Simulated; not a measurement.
**Relaxation of MoW**

All numbers below come from DFT PBEsol, scalar-relativistic, plane waves, PAW. Settings: 420 eV cutoff, 14×10×10 k-mesh, Gaussian smearing of 0.10 eV, no spin polarisation.

What was changed: biaxial strain in the a-b plane, c and atoms relaxed: -1.5 %.

Spin–orbit coupling is left out, which can shift energies with elements as heavy as these.

Input:

```yaml
crystal:
  lattice:
    - [3.095314946, 0.0, 0.0]
    - [0.0, 4.3768921341, 0.0]
    - [0.0, 0.0, 4.4843806338]
  atoms:
    - { symbol: Mo, position: [0.0, 0.0, 0.0] }
    - { symbol: Mo, position: [0.5, 0.5, 0.0] }
    - { symbol: W, position: [0.5, 0.0, 0.5] }
    - { symbol: W, position: [0.0, 0.5, 0.5] }
basis:
  ecutwfc: 420
kpoints:
  mp_grid: { grid: [14, 10, 10] }
hamiltonian:
  xc: pbesol
scf:
  occupations: { method: gaussian, width: 0.1 }
output:
  forces: true
  stress: true
  eigenvalues: true
relax:
  adjacent_minimum: "off"
  f_tol: 0.008
  max_steps: 40
  cell: { stress_tol: 0.05, fix: [a, b, gamma] }
```

F is the free energy. Steps run on the plane waves of an earlier cell, but the last one, and at times one on the way, on a freshly chosen basis, so a repeated geometry can differ a little in energy. The held parts of the cell keep their stress, so P needn't end at zero.

Steps:

```csv
step,F − F(1) (eV),largest force component (eV/Å),V (Å³/atom),P (GPa)
1,0.0000,0.000,15.188,6.83
2,0.0020,0.000,15.334,3.85
3,-0.0012,0.000,15.247,5.62
4,-0.0013,0.000,15.247,5.62
```

Relaxed structure:

```
CELL_PARAMETERS angstrom
3.09531 0.00000 0.00000
0.00000 4.37689 0.00000
0.00000 0.00000 4.50154
ATOMIC_POSITIONS crystal
Mo 0.00000 0.00000 0.00000
Mo 0.50000 0.50000 0.00000
W 0.50000 0.00000 0.50000
W 0.00000 0.50000 0.50000
```

Symmetry: Cmmm, No. 65, orthorhombic system. Conventional cell: a = 3.095 Å, b = 4.377 Å, c = 4.502 Å, α = 90.00°, β = 90.00°, γ = 90.00°. Around Mo (site symmetry mmm) lie 4 Mo at 2.68 Å and 4 W at 2.73 Å. Around W (site symmetry mmm) lie 4 W at 2.68 Å and 4 Mo at 2.73 Å.

The run converged. The run took of the order of 4 core-minutes.